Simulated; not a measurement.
Si under changes of volume

One of the cells (20.126 Å³/atom); the others are scaled copies at fixed shape and fractional positions:

```
Si
1.0
     3.83132    0.00000    0.00000
    -1.91566    3.31802    0.00000
     0.00000    0.00000    6.33262
Si
4
Cartesian
  1.9157 1.1060 5.9336
  0.0000 2.2120 2.7673
  1.9157 1.1060 3.5653
  0.0000 2.2120 0.3990
```

This isn't the form of Si at room conditions, which is diamond.

| Quantity | Value |
| --- | --- |
| Program | unnamed code |
| Functional | PBEsol |
| Potentials or basis | built-in PAW |
| Cutoff | 420 eV (not typed: the program's choice for these potentials) |
| k mesh | 8 × 8 × 4 |
| Occupations | fermi-dirac, width 0.05 eV |
| Spin | no spin polarisation |

| volume (Å³/atom) | energy over the lowest point (meV/atom) | pressure (GPa) | gap on the mesh (eV) | largest force (eV/Å) |
| --- | --- | --- | --- | --- |
| 18.918 | 19.99 | 6.1 | 0.16 | 0.018 |
| 19.321 | ? | ? | ? | ? |
| 19.723 | 1.33 | 1.5 | 0.26 | 0.001 |
| 20.126 | 0.00 | -0.4 | 0.30 | 0.009 |
| 20.528 | 3.30 | -2.2 | 0.34 | 0.017 |
| 20.931 | 10.77 | -3.7 | 0.38 | 0.024 |
| 21.333 | 21.98 | -5.2 | 0.42 | 0.031 |

Question: What does the run at 19.321 Å³/atom give?

Answer: Energy over the lowest point 7.81 meV/atom; pressure 3.7 GPa; gap on the mesh 0.21 eV; largest force 0.008 eV/Å.

Worked out: A Birch-Murnaghan fit of order 3 (a polynomial in V^(-2/3)) to the other rows has its minimum at 20.03 Å³/atom with B0 = V·E''(V) = 94 GPa and B' = 4.2 at fixed shape and positions, which overstates the stiffness. It gives 7.79 meV/atom at 19.321 Å³/atom, against the run's 7.81, and -dE/dV = 3.7 GPa, against 3.7. A straight line through the other rows of the gap, of slope 2.14 eV per unit of ln V, gives 0.21 eV, against the run's 0.21.

Energies are extrapolated to zero smearing.

Caveats: the PAW data sets come from PBE, with cores solved anew for the run's functional, which leaves a small shift of forces and pressure.

A mesh can miss the band edges.

Timing: 7 timed runs behind this (PBEsol single point; inputs of 4 atoms) took 2 to 3.9 s of wall time each (median 2.8 s), on one thread of Intel Xeon at 2.3 GHz. Launch command: `dft run input.yaml --threads 1 --pin off --max-ram 3584MiB --backend cpu --events-out ev --progress --plain --runs-dir out`. The hosts were shared, and the program was a development build.
